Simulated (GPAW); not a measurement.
TePd:

```
CELL_PARAMETERS angstrom
4.15210 0.00000 0.00000
-2.07605 3.59582 0.00000
0.00000 0.00000 5.67190
ATOMIC_POSITIONS crystal
Te 0.66667 0.33333 0.75000
Te 0.33333 0.66667 0.25000
Pd 0.00000 0.00000 0.50000
Pd 0.00000 0.00000 0.00000
```

```yaml
Program: GPAW 26.7.0
Task: single point
Functional: PBEsol
Potentials_or_basis: PAW data sets generated in the run's folder for this functional
Cutoff: 600 eV
Basis: pw
k_mesh: 7 × 7 × 5
Occupations: fermi-dirac, width 0.05 eV
Spin: no spin polarisation
```

On this cell: pressure -1.1 GPa; largest force under 0.003 eV/Å; band gap on the k mesh none (metal or under the smearing width).

The same run follows on a disturbed copy (atoms moved at random, drawn with an rms of 0.05 Å):

```
CELL_PARAMETERS angstrom
4.15210 0.00000 0.00000
-2.07605 3.59582 0.00000
0.00000 0.00000 5.67190
ATOMIC_POSITIONS crystal
Te 0.66944 0.33727 0.74893
Te 0.33547 0.66746 0.24351
Pd 0.01528 0.01172 0.50876
Pd 0.98641 0.00465 0.00052
```

What does the disturbed cell give?

The energy (extrapolated to zero smearing) moves by +6.1 meV/atom; pressure -0.9 GPa; largest force 0.420 eV/Å; band gap on the k mesh none (metal or under the smearing width).

Forces in eV/Å, atoms in the order of the input:
```
Te  -0.034  0.074  0.030
Te  -0.122  0.073  0.236
Pd  -0.049 -0.098 -0.406
Pd   0.205 -0.049  0.140
```

Stress tensor (GPa, compression positive):
```
-0.52  0.18  0.01
 0.18 -0.69 -0.01
 0.01 -0.01 -1.41
```

Time and hardware: of two timed runs behind this (PBEsol single point; inputs of 4 atoms), the shorter took 90 s of wall time and the longer 5.7 min, on one thread of Arm Neoverse V1. The hosts were shared with other jobs.
